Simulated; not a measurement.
Input and command of a calculation (plane waves; scalar-relativistic PAW potentials unless the input names others):

```yaml
crystal:
  lattice:
    - [5.3914097097, 0.0, 0.0]
    - [0.0, -5.3914097097, 0.0]
    - [0.0, 0.0, -5.3914097097]
  atoms:
    - { symbol: Si, position: [0.25, 0.25, 0.25] }
    - { symbol: Si, position: [0.75, 0.75, 0.25] }
    - { symbol: Si, position: [0.75, 0.25, 0.75] }
    - { symbol: Si, position: [0.25, 0.75, 0.75] }
    - { symbol: Si, position: [0.75, 0.75, 0.75] }
    - { symbol: Si, position: [0.25, 0.25, 0.75] }
    - { symbol: Si, position: [0.25, 0.75, 0.25] }
    - { symbol: Si, position: [0.75, 0.25, 0.25] }
    - { symbol: Ni, position: [0.0, 0.0, 0.0] }
    - { symbol: Ni, position: [0.5, 0.5, 0.0] }
    - { symbol: Ni, position: [0.5, 0.0, 0.5] }
    - { symbol: Ni, position: [0.0, 0.5, 0.5] }
basis:
  ecutwfc: 420
kpoints:
  mp_grid: { grid: [10, 10, 10] }
hamiltonian:
  xc: pbesol
  hubbard: { sites: [{ species: Ni, l: d, u_eff: 40.0 }] }
scf:
  occupations: { method: gaussian, width: 0.15 }
  max_iter: 100
output:
  forces: true
  eigenvalues: true
  stress: true
```

```bash
dft run input.yaml --threads 1 --pin off --max-ram 2560MiB --backend cpu --events-out ev --progress --plain --runs-dir out
```

Abridged log:
```
Si: projections on atomic orbitals take those of the free atom [Ne] 3s2 3p2, of charge +0.00 (hamiltonian.pseudopotentials.projection_atoms); the dataset's partial waves leave at most 6.1e-8 of an orbital's norm unspanned inside its sphere
Ni: projections on atomic orbitals take those of the free atom [Ne] 3s2 3p6 3d8 4s2, of charge +0.00 (hamiltonian.pseudopotentials.projection_atoms); the dataset's partial waves leave at most 1.6e-6 of an orbital's norm unspanned inside its sphere
Pseudopotentials: kind: paw
Pseudopotential: Si, paw, valence charge 4, recommended cutoff 420 eV (normal)
Pseudopotential: Ni, paw, valence charge 18, recommended cutoff 420 eV (normal)
Functional definition: PBEsol
Crystal: 12 atoms, lattice volume = 156.714 Å³
Basis set: ecut = 420 eV, 3071 PW (Γ), exchange–correlation on 80×80×80 points (8 copies of the dense FFT grid, shifted against one another)
Bands: 64, of which v1, the nominal top of the filled ones, is band 52 counted from 1 (51 counted from 0)
Symmetry: 192 space group operations
Space group: Fm-3m (ITA 225), of the structure as read, at distance tolerance 5.4e-5 Å
k-points: 56 of 1000
Initial density: superposition of atomic densities (chi_scale 0.1, normalization cell, long waves of neutral atoms under a Hubbard term (reshape's long-wave potential 0.00 eV rms, cloud 2.35 Å wide))
Initial wavefunctions: pseudopotential atomic-orbital guess
Functional: x = pbesol(κ = 0.804, μ = 0.12345679), c = pbesol(β = 0.046)
SCF iter   1: F=—  HF=-28153.135239 eV  |F-HF|=—  |Δ(HF+E_count)|=         —  Δρ=2.55e-1  dr2=8.86e1  ethr=3.10e-3  ⟨swp⟩=7.7  Hψ=13745  notcnv=0  defer=1
SCF iter   2: F=—  HF=-28151.002412 eV  |F-HF|=—  |Δ(HF+E_count)|=    2.13e0  Δρ=6.47e-2  dr2=1.17e1  ethr=3.10e-3  ⟨swp⟩=3.9  Hψ=9918  notcnv=0  defer=214
SCF iter   3: F=—  HF=-28149.683562 eV  |F-HF|=—  |Δ(HF+E_count)|=    1.32e0  Δρ=6.66e-2  dr2=9.42e0  ethr=3.10e-3  ⟨swp⟩=2.4  Hψ=6787  notcnv=0  defer=214
SCF iter   4: F=—  HF=-28146.452011 eV  |F-HF|=—  |Δ(HF+E_count)|=    3.23e0  Δρ=2.21e-2  dr2=5.14e-1  ethr=3.10e-3  ⟨swp⟩=3.7  Hψ=6843  notcnv=0  defer=213
SCF iter   5: F=—  HF=-28146.694567 eV  |F-HF|=—  |Δ(HF+E_count)|=   2.43e-1  Δρ=6.45e-3  dr2=4.82e-2  ethr=4.94e-4  ⟨swp⟩=2.1  Hψ=6046  notcnv=0  defer=214
SCF iter   6: F=—  HF=-28146.686997 eV  |F-HF|=—  |Δ(HF+E_count)|=   7.57e-3  Δρ=2.34e-3  dr2=8.55e-3  ethr=4.63e-5  ⟨swp⟩=2.4  Hψ=6304  notcnv=0  defer=214
SCF iter   7: F=—  HF=-28146.686172 eV  |F-HF|=—  |Δ(HF+E_count)|=   8.25e-4  Δρ=9.40e-4  dr2=1.20e-3  ethr=8.22e-6  ⟨swp⟩=2.0  Hψ=5391  notcnv=0  defer=214
SCF iter   8: F=—  HF=-28146.685926 eV  |F-HF|=—  |Δ(HF+E_count)|=   2.46e-4  Δρ=2.60e-4  dr2=9.60e-5  ethr=1.15e-6  ⟨swp⟩=2.7  Hψ=6410  notcnv=0  defer=214
SCF iter   9: F=—  HF=-28146.685910 eV  |F-HF|=—  |Δ(HF+E_count)|=   1.58e-5  Δρ=2.38e-5  dr2=8.73e-7  ethr=9.23e-8  ⟨swp⟩=2.1  Hψ=5356  notcnv=0  defer=214
SCF iter  10: F=-28146.685910 eV  HF=-28146.685910 eV  |F-HF|=1.11e-9  |Δ(HF+E_count)|=   5.61e-9  Δρ=1.59e-6  dr2=3.36e-9  ethr=9.62e-11  ⟨swp⟩=13.2  Hψ=19398  notcnv=0
SCF 1 converged in 10 iterations: F = -28146.685910 eV  dr2 = 3.36e-9
SCF converged after 10 iterations
Free energy (F): -28146.685910 eV
Harris-Foulkes:  -28146.685910 eV  (|F-HF|=1.11e-9)
Internal energy: -28146.662552 eV  (E = F + TS)
E sigma→0 (E₀):  -28146.674231 eV
Entropy (-TS):   -0.023358 eV (-1.947 meV/atom)
Fermi energy:    12.079497 eV
--- Forces (eV/Å), atoms counted from 1 ---
  atom   1  Si     0.00000000     0.00000000     0.00000000
  atom   2  Si     0.00000000     0.00000000     0.00000000
  atom   3  Si     0.00000000     0.00000000     0.00000000
  atom   4  Si     0.00000000     0.00000000     0.00000000
  atom   5  Si     0.00000000     0.00000000     0.00000000
  atom   6  Si     0.00000000     0.00000000     0.00000000
  atom   7  Si     0.00000000     0.00000000     0.00000000
  atom   8  Si     0.00000000     0.00000000     0.00000000
  atom   9  Ni     0.00000000     0.00000000     0.00000000
  atom  10  Ni     0.00000000     0.00000000     0.00000000
  atom  11  Ni     0.00000000     0.00000000     0.00000000
  atom  12  Ni     0.00000000     0.00000000     0.00000000
--- Stress (GPa, compression-positive) ---
       12.056664       0.000000       0.000000
        0.000000      12.056664       0.000000
        0.000000       0.000000      12.056664
  P = ⅓ Tr σ = 12.0567 GPa (120.567 kbar)
Occupation matrices written to <dir>
```

**Question.** What should be changed?

**Answer.** The fault is an enormous or negative U (hamiltonian.hubbard: not typed → {"sites": [{"species": "Ni", "l": "d", "u_eff": 40.0}]}, the first being the value of the sound run). Setting it back cures it. The run converged all the same, with an energy at zero smearing 4.2 eV/atom above the reference's (the Hamiltonian itself differs), pressure 12.06 GPa, largest force 0.000 eV/Å, no gap on the mesh, so convergence alone doesn't show that an input is right. A reference run from the same start on usual settings converged with pressure -0.19 GPa, largest force 0.000 eV/Å, no gap on the mesh.

It took 55 s on 1 thread of Intel(R) Xeon(R) Platinum 8259CL CPU @ 2.50GHz (Skylake/Cascade Lake) (shared host), peak memory 1.1 GiB.